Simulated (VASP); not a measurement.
# ZnSe: training a machine-learned force field on the fly

ZnSe, F-43m (no. 216), 24 atoms in the cell. PBE, on-the-fly training of a machine-learned force field; PAW potentials Se, Zn (PBE set).

Ensemble: NpT.

## Input

INCAR.step1:
```
SYSTEM = ZnSe
GGA = PE
PREC = Normal
ENCUT = 360
EDIFF = 1E-5
NELM = 60
ALGO = Normal
LREAL = Auto
LASPH = .True.
ISMEAR = 0
SIGMA = 0.05
ISYM = 0
LWAVE = .False.
LCHARG = .False.
IBRION = 0
NSW = 2500
POTIM = 3.0
TEBEG = 300
TEEND = 1300
MDALGO = 3
ISIF = 3
LANGEVIN_GAMMA = 10 10
LANGEVIN_GAMMA_L = 10
PMASS = 100
RANDOM_SEED = 17678 0 0
ML_LMLFF = .True.
ML_MODE = train
KPAR = 2
NCORE = 4
```

INCAR.step2:
```
SYSTEM = ZnSe
GGA = PE
PREC = Normal
ENCUT = 360
EDIFF = 1E-5
NELM = 60
ALGO = Normal
LREAL = Auto
LASPH = .True.
ISMEAR = 0
SIGMA = 0.05
ISYM = 0
LWAVE = .False.
LCHARG = .False.
ML_LMLFF = .True.
ML_MODE = refit
KPAR = 2
NCORE = 4
```

KPOINTS:
```
k-points
0
Monkhorst-Pack
  2 2 1
```

POSCAR:
```
ZnSe
1.0
    0.0000000000      5.6676000000      5.6676000000
    5.6676000000      0.0000000000      5.6676000000
    8.5014000000      8.5014000000      0.0000000000
Se Zn
12 12
Direct
    0.3750000000      0.3750000000      0.2500000000
    0.3750000000      0.3750000000      0.5833333333
    0.3750000000      0.3750000000      0.9166666667
    0.3750000000      0.8750000000      0.2500000000
    0.3750000000      0.8750000000      0.5833333333
    0.3750000000      0.8750000000      0.9166666667
    0.8750000000      0.3750000000      0.2500000000
    0.8750000000      0.3750000000      0.5833333333
    0.8750000000      0.3750000000      0.9166666667
    0.8750000000      0.8750000000      0.2500000000
    0.8750000000      0.8750000000      0.5833333333
    0.8750000000      0.8750000000      0.9166666667
    0.0000000000      0.0000000000      0.0000000000
    0.0000000000      0.0000000000      0.3333333333
    0.0000000000      0.0000000000      0.6666666667
    0.0000000000      0.5000000000      0.0000000000
    0.0000000000      0.5000000000      0.3333333333
    0.0000000000      0.5000000000      0.6666666667
    0.5000000000      0.0000000000      0.0000000000
    0.5000000000      0.0000000000      0.3333333333
    0.5000000000      0.0000000000      0.6666666667
    0.5000000000      0.5000000000      0.0000000000
    0.5000000000      0.5000000000      0.3333333333
    0.5000000000      0.5000000000      0.6666666667
```

Commands (each step's output is kept before the next begins):
```
cat potpaw_PBE.64/Se/POTCAR potpaw_PBE.64/Zn/POTCAR > POTCAR
cp INCAR.step1 INCAR
mpirun -np 8 vasp_std > vasp.out
cp ML_ABN ../ML_AB1
cp ML_FFN ../ML_FFB
cp ML_ABN ML_AB
cp INCAR.step2 INCAR
mpirun -np 8 vasp_std > vasp.out
cp ML_FFN ../ML_FF
```

## Result

- Force error on the training data (eV/Å): 0.0301
- Energy error on the training data (eV/atom): 0.00197
- Steps with first-principles forces: 97
- Steps in all: 2500

Stages of the training:

| From (K) | To (K) | Steps | With first-principles forces | Force error (eV/Å) |
|---|---|---|---|---|
| 300 | 1300 | 2500 | 97 | 0.0350 |

The force field was trained in 2500 steps, 97 of them with a first-principles calculation.

VASP 6.6.1 took 781 s on 8 cores (Intel Xeon 6975P-C (Granite Rapids)), a shared host.
